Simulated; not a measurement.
# ZrO2 (Pca2_1): notebook

Runs on ZrO2. Level: PBE. Tasks: single point, relaxation of cell and atoms.

All numbers are computed with an electronic-structure code; they aren't measurements. Logs are shortened: lines on timing, memory, paths and dates and some standing lists are left out, and cuts for length are marked.

### 1 The crystal as given

It takes space group Pca2_1 (No. 29, orthorhombic). Conventional cell: a = 5.260 Å, b = 5.068 Å, c = 5.077 Å, α = 90.00°, β = 90.00°, γ = 90.00°. Zr (site symmetry 1) has 7 O at 2.05 to 2.26 Å as nearest neighbours. Around O (site symmetry 1) lie 4 Zr at 2.11 to 2.26 Å. O (site symmetry 1) is surrounded by 3 Zr at 2.05 to 2.15 Å.

Measurements of this composition are mostly on another form, of space group No. 14.

### 2 Single point, PBE

Input file input.yaml:

```yaml
crystal:
  lattice:
    - [5.26, 0.0, 0.0]
    - [0.0, 5.068, 0.0]
    - [0.0, 0.0, 5.077]
  atoms:
    - { symbol: Zr, position: [0.53, 0.733, 0.25] }
    - { symbol: Zr, position: [0.47, 0.267, 0.75] }
    - { symbol: Zr, position: [0.03, 0.267, 0.25] }
    - { symbol: Zr, position: [0.97, 0.733, 0.75] }
    - { symbol: O, position: [0.729, 0.463, 0.5] }
    - { symbol: O, position: [0.271, 0.537, 0.0] }
    - { symbol: O, position: [0.229, 0.537, 0.5] }
    - { symbol: O, position: [0.771, 0.463, 0.0] }
    - { symbol: O, position: [0.861, 0.932, 0.394] }
    - { symbol: O, position: [0.139, 0.068, 0.894] }
    - { symbol: O, position: [0.361, 0.068, 0.394] }
    - { symbol: O, position: [0.639, 0.932, 0.894] }
hamiltonian:
  xc: pbe
  pseudopotentials: { kind: paw }
kpoints:
  mp_grid: { grid: [9, 9, 9] }
scf:
  occupations: { method: fermi_dirac, width: 0.05 }
output:
  forces: true
  stress: true
  eigenvalues: true
```

Potentials or basis: built-in PAW.

Run with:

```sh
$ dft run input.yaml --threads 4 --pin off --max-ram 11264MiB --backend cpu --events-out ev --progress --plain --runs-dir out
```

Output:

```text
Warning: RAYON_NUM_THREADS=4 ignored (pool sized by the plan → 4); use --threads N
Engine: dft, aarch64-unknown-linux-gnu
Pseudopotentials: kind: paw
Pseudopotential: Zr, paw, valence charge 12, recommended cutoff 420 eV (normal), Zr.paw
Pseudopotential: O, paw, valence charge 6, recommended cutoff 420 eV (normal), O.paw
Functional definition: PBE
  parameter kappa = 0.804
  parameter beta = 0.06672455060314922
  exchange = pbe_x(kappa = kappa, mu = beta*pi^2/3)
  correlation = pbe_c(beta = beta)
Crystal: 12 atoms, lattice volume = 135.341 Å³
Basis set: ecut = 420 eV, 2629 PW (Γ), exchange–correlation on 72×72×72 points (8 copies of the dense FFT grid, shifted against one another)
Bands: 60, of which v1, the nominal top of the filled ones, is band 48 counted from 1 (47 counted from 0)
Symmetry: 4 space group operations
Space group: Pca21 (ITA 29), of the structure as read, at distance tolerance 5.1e-5 Å
k-points: 125 of 729 (time reversal used)
Non-local potential: Zr, projectors of the file, l = 0: 3, l = 1: 2, l = 2: 2, l = 3: 2
Non-local potential: O, projectors of the file, l = 0: 2, l = 1: 2, l = 2: 1
PAW form: soft (Blöchl's): semilocal exchange-correlation on the pseudo side does not see the compensation charge
PAW one-centre angular grid: Zr, 590 points (default); XC on 64 Gauss nodes
PAW one-centre angular grid: O, 110 points (default); XC on 64 Gauss nodes
Initial density: superposition of atomic densities (neutral atoms: chi_scale 0, normalization atom), corrected by the library's trained network
Initial wavefunctions: pseudopotential atomic-orbital guess
Functional: x = pbe(κ = 0.804, μ = 0.2195149727645171), c = pbe(β = 0.06672455060314922)
SCF iter   1: F=—  HF=-21295.764167 eV  |F-HF|=—  |Δ(HF+E_count)|=         —  Δρ=4.31e-3  dr2=2.10e-2  ethr=1.77e-3  ⟨swp⟩=5.1  Hψ=28758  notcnv=0  defer=4
preconditioner: auto → Resta (q_TF=auto, 2.577 Å⁻¹)  ε∞=4.2  [insulator: Δε(μ)=3.943 eV  Ē_g=16.701 eV  σ=0.050 eV  W_gap=1.00  n_scr=32 (ndim 8)  ℏωp=29.9 eV  f_vac=0.004  D(μ)=0.00/eV (n_scr^D=0)  ε∞_Penn≈4.2]
SCF iter   2: F=—  HF=-21295.761147 eV  |F-HF|=—  |Δ(HF+E_count)|=   3.02e-3  Δρ=2.24e-3  dr2=2.50e-3  ethr=2.19e-5  ⟨swp⟩=2.0  Hψ=14239  notcnv=0  defer=62
SCF iter   3: F=—  HF=-21295.761383 eV  |F-HF|=—  |Δ(HF+E_count)|=   2.37e-4  Δρ=1.07e-3  dr2=7.91e-4  ethr=2.60e-6  ⟨swp⟩=2.0  Hψ=10104  notcnv=0  defer=1
automatic band count: iteration 3 solves 58 bands in place of 60: the levels show a gap, and the empty bands left out lie too high to hold charge; the band table lists the bands solved (type scf.n_extra_bands for more)
SCF iter   4: F=—  HF=-21295.761636 eV  |F-HF|=—  |Δ(HF+E_count)|=   2.53e-4  Δρ=4.80e-4  dr2=1.60e-4  ethr=8.24e-7  ⟨swp⟩=2.0  Hψ=11306  notcnv=0  defer=1
SCF iter   5: F=—  HF=-21295.761686 eV  |F-HF|=—  |Δ(HF+E_count)|=   4.96e-5  Δρ=1.04e-4  dr2=8.70e-6  ethr=1.67e-7  ⟨swp⟩=2.0  Hψ=9882  notcnv=0  defer=1
SCF iter   6: F=—  HF=-21295.761554 eV  |F-HF|=—  |Δ(HF+E_count)|=   1.32e-4  Δρ=2.13e-5  dr2=4.61e-7  ethr=9.06e-9  ⟨swp⟩=2.4  Hψ=11766  notcnv=0  defer=1
SCF iter   7: F=-21295.761554 eV  HF=-21295.761554 eV  |F-HF|=1.32e-8  |Δ(HF+E_count)|=   6.40e-9  Δρ=3.81e-6  dr2=9.44e-9  ethr=1.04e-10  ⟨swp⟩=9.1  Hψ=29787  notcnv=0
SCF 1 converged in 7 iterations: F = -21295.761554 eV  dr2 = 9.44e-9
SCF converged after 7 iterations
Free energy (F): -21295.761554 eV
Harris-Foulkes:  -21295.761554 eV  (|F-HF|=1.32e-8)
Internal energy: -21295.761554 eV  (E = F + TS)
E sigma→0 (E₀):  -21295.761554 eV
Fermi energy:    13.192538 eV
--- Per-component energies (eV) ---
  E_band       = -295.618423
  E_kinetic    = 2753.578742
  E_local      = -4732.643317  (includes V_loc(G=0)·N_el)
  E_nonlocal   = 685.913294
  E_hartree    = 1564.950032
  E_xc         = -1248.128345
  E_vxc        = -1531.631476  (∫ρ·V_xc dr)
  E_paw        = -13076.177253  (= ΣΔE_a)
  E_vpaw       = -600.755755  (= ΣTr[D̂ρ^β])
  E_aug_tail   = 0.019881  (compensation charges beyond the density's cutoff)
  E_ewald      = -7243.274588
  E_smearing   = -0.000000  (= −TS)
  E_closure    = 0.000000  (closes the sum)
  Σ components = -21295.761554   (vs F -21295.761554, Δ=0.00e0)
--- Forces (eV/Å), atoms counted from 1 ---
  atom   1  Zr     0.00431103     0.18064458     0.15154415
  atom   2  Zr    -0.00431103    -0.18064458     0.15154415
  atom   3  Zr     0.00431103    -0.18064458     0.15154415
  atom   4  Zr    -0.00431103     0.18064458     0.15154415
  atom   5  O      0.07485577    -0.00070064    -0.11858137
  atom   6  O     -0.07485577     0.00070064    -0.11858137
  atom   7  O      0.07485577     0.00070064    -0.11858137
  atom   8  O     -0.07485577    -0.00070064    -0.11858137
  atom   9  O      0.19082698     0.12607790    -0.03294968
  atom  10  O     -0.19082698    -0.12607790    -0.03294968
  atom  11  O      0.19082698    -0.12607790    -0.03294968
  atom  12  O     -0.19082698     0.12607790    -0.03294968
  max |Σ_I F_I| component: 5.24e-5 eV/Å
--- Stress (GPa, compression-positive) ---
        6.696528       0.000000       0.000000
        0.000000       5.376737       0.000000
        0.000000       0.000000       6.462570
  P = ⅓ Tr σ = 6.1786 GPa (61.786 kbar)
--- Band table (eV; the first three rows and the last of 125) ---
  k-point 0: bands = ["-36.3172", "-36.2550", "-36.2538", "-36.2500", "-14.9393", "-14.9305", "-14.9157", "-14.4939", "-14.4193", "-14.3970", "-14.3808", "-14.3605", "-14.3370", "-14.2095", "-14.1926", "-14.1813", "-6.4863", "-5.3830", "-5.2484", "-5.2323", "-4.4482", "-4.4431", "-4.4041", "-4.2124", "6.0474", "6.1643", "6.2772", "6.6287", "6.8168", "6.8640", "8.2872", "8.2955", "8.3936", "8.5092", "8.8116", "8.9275", "9.2596", "9.2632", "9.3881", "9.7431", "9.9090", "10.0639", "10.1767", "10.3534", "10.5008", "10.9906", "11.1509", "11.2907", "15.6849", "15.7233", "15.9244", "16.2309", "16.2615", "16.4693", "16.7172", "16.9998", "17.2028", "17.5901"]
  k-point 1: bands = ["-36.3152", "-36.2550", "-36.2538", "-36.2520", "-14.9219", "-14.9162", "-14.9056", "-14.5108", "-14.4161", "-14.4016", "-14.3965", "-14.3595", "-14.3264", "-14.2146", "-14.2030", "-14.1976", "-6.4305", "-5.3753", "-5.2488", "-5.2188", "-4.4877", "-4.4474", "-4.4065", "-4.2359", "6.1054", "6.2226", "6.2564", "6.6579", "6.8438", "7.0117", "8.1843", "8.3147", "8.3564", "8.4192", "8.7279", "8.9704", "9.1541", "9.2749", "9.3129", "9.8025", "9.9628", "10.1035", "10.1957", "10.3675", "10.3702", "10.9682", "11.1316", "11.2572", "15.6459", "15.6818", "15.9292", "16.1946", "16.3219", "16.5089", "16.7134", "16.8657", "17.2744", "17.6889"]
  k-point 2: bands = ["-36.3093", "-36.2578", "-36.2549", "-36.2539", "-14.8759", "-14.8751", "-14.8719", "-14.5593", "-14.4408", "-14.4074", "-14.3988", "-14.3649", "-14.3116", "-14.2550", "-14.2290", "-14.2114", "-6.2711", "-5.3542", "-5.2510", "-5.1996", "-4.5956", "-4.4453", "-4.4130", "-4.3032", "6.1757", "6.2687", "6.5204", "6.7392", "6.9311", "7.3177", "7.9495", "8.0212", "8.2562", "8.4952", "8.5413", "9.0241", "9.0637", "9.1637", "9.3039", "9.7204", "9.8698", "10.0212", "10.2044", "10.4079", "10.4441", "10.9412", "11.0844", "11.1797", "15.4920", "15.6880", "15.8459", "16.1020", "16.4506", "16.5923", "16.7096", "16.7453", "17.4454", "17.7919"]
  k-point 124: bands = ["-36.2724", "-36.2698", "-36.2674", "-36.2659", "-14.9128", "-14.9030", "-14.8908", "-14.8772", "-14.3248", "-14.3094", "-14.2985", "-14.2904", "-14.2644", "-14.2551", "-14.2457", "-14.2367", "-5.6531", "-5.6081", "-5.5693", "-5.5511", "-4.3998", "-4.3705", "-4.3583", "-4.3219", "7.0390", "7.1474", "7.1675", "7.2556", "7.3269", "7.3558", "7.4132", "7.4834", "8.4501", "8.5213", "8.6394", "8.6878", "9.0982", "9.1536", "9.2560", "9.3789", "9.7371", "9.7996", "9.8204", "9.9277", "10.3247", "10.4576", "10.4861", "10.5961", "15.2535", "15.3966", "15.4086", "15.5495", "16.2766", "16.3621", "16.4281", "16.5345", "17.2244", "17.3973"]
```

It took 23 s on 4 threads of Arm Neoverse V2, shared host; peak memory 0.95 GiB.

Results:

```
Free energy            : -21295.7616 eV
Pressure               : 6.2 GPa
Largest force          : 0.236 eV/Å
Band gap on the k mesh : 3.89 eV, indirect (least direct gap 4.03 eV)
```

Forces in eV/Å, atoms in the order of the input:
```
Zr   0.004  0.181  0.152
Zr  -0.004 -0.181  0.152
Zr   0.004 -0.181  0.152
Zr  -0.004  0.181  0.152
O    0.075 -0.001 -0.119
O   -0.075  0.001 -0.119
O    0.075  0.001 -0.119
O   -0.075 -0.001 -0.119
O    0.191  0.126 -0.033
O   -0.191 -0.126 -0.033
O    0.191 -0.126 -0.033
O   -0.191  0.126 -0.033
```

Caveat: odd divisions of the mesh miss points on the zone boundary, where band edges often lie, so the gap on the mesh can be too wide; the pressure holds a Pulay correction of +0.7 GPa for the finite cutoff. A k mesh can miss the band edges.

### 3 Relaxation of cell and atoms, PBE, target pressure 30 GPa, at which the enthalpy is minimised

input.yaml: that of step 2 with these lines changed.

```diff
@@ -22,3 +22,3 @@
 kpoints:
-  mp_grid: { grid: [9, 9, 9] }
+  mp_grid: { grid: [4, 4, 4] }
 scf:
@@ -29 +29,5 @@
   eigenvalues: true
+relax:
+  f_tol: 0.01
+  max_steps: 40
+  cell: { stress_tol: 0.05, p_target: 30.0 }
```

Potentials or basis: built-in PAW.

Run with:

```sh
$ dft run input.yaml --threads 4 --pin off --max-ram 11264MiB --backend cpu --events-out ev --progress --plain --runs-dir out
```

Run time: 79 s. Hardware: 4 threads of Arm Neoverse V2, shared host; peak memory 0.56 GiB.

It converged, with:

```yaml
Free_energy: -21294.1001 eV
Relaxed_volume: 10.04 Å³/atom
Relaxed_cell: a = 5.169 Å, b = 4.915 Å, c = 4.744 Å, α = 90.00°, β = 90.00°, γ = 90.00°
Space_group_after_relaxing_to_0.05_Å: Pca2_1 (No. 29)
Energy_change_on_relaxing_the_enthalpy_is_what_falls: +138.4 meV/atom
Ionic_steps: 15
Pressure_after_relaxing: 30.0 GPa
Band_gap_on_the_k_mesh: 3.74 eV, direct
```

Step by step:
| step | energy change (eV) | largest force (eV/Å) | volume (Å³) |
| --- | --- | --- | --- |
| 1 | 0.0000 | 0.2358 | 135.34 |
| 2 | 2.2445 | 0.4002 | 119.61 |
| 3 | 0.9920 | 0.2742 | 125.03 |
| 4 | 1.2006 | 1.2194 | 123.54 |
| 5 | 1.2158 | 0.1941 | 122.94 |
| 6 | 1.4362 | 0.0651 | 121.58 |
| 7 | 1.5314 | 0.0401 | 121.03 |
| 8 | 1.5283 | 0.0083 | 121.05 |
| 9 | 1.5274 | 0.0014 | 121.05 |
| 10 | 1.5621 | 0.0021 | 121.05 |
| 11 | 1.6469 | 0.0049 | 120.58 |
| 12 | 1.6506 | 0.0058 | 120.56 |
| 13 | 1.6529 | 0.0060 | 120.56 |
| 14 | 1.6607 | 0.0017 | 120.52 |
| 15 | 1.6611 | 0.0017 | 120.52 |

Final structure:
```
Zr O
1.0
     5.16869    0.00000    0.00000
     0.00000    4.91522    0.00000
     0.00000    0.00000    4.74394
Zr O
4 8
Direct
  0.53223 0.73154 0.27982
  0.46777 0.26846 0.77982
  0.03223 0.26846 0.27982
  0.96777 0.73154 0.77982
  0.74851 0.44785 0.53058
  0.25149 0.55215 0.03058
  0.24851 0.55215 0.53058
  0.75149 0.44785 0.03058
  0.90144 0.89075 0.33360
  0.09856 0.10925 0.83360
  0.40144 0.10925 0.33360
  0.59856 0.89075 0.83360
```

Levels at points of the mesh, in eV from the valence-band top:
```csv
k point,band 46,band 47,band 48,band 49,band 50,band 51
"(0.00, 0.00, 0.00)",-0.52,-0.45,-0.27,4.60,4.83,4.84
"(0.00, 0.00, -0.50)",-0.77,-0.69,-0.69,4.85,4.85,4.90
"(0.00, -0.50, 0.00)",-0.54,-0.29,0.00,3.74,4.46,4.89
"(0.00, -0.50, -0.50)",-0.93,-0.86,-0.86,4.20,4.20,4.86
"(-0.50, 0.00, 0.00)",-0.63,-0.24,-0.24,4.72,4.72,5.06
"(-0.50, 0.00, -0.50)",-1.08,-1.08,-1.08,5.19,5.19,5.19
"(-0.50, -0.50, 0.00)",-0.58,-0.15,-0.15,4.42,4.42,5.07
"(-0.50, -0.50, -0.50)",-0.93,-0.93,-0.93,4.88,4.88,4.88
```

Caveat: the plane-wave basis is chosen anew once the cell has moved, so the energies of steps on either side of that aren't comparable; the pressure holds a Pulay correction of +0.8 GPa for the finite cutoff. Expect the measured gap to be larger: semilocal functionals such as PBE lack the derivative discontinuity.
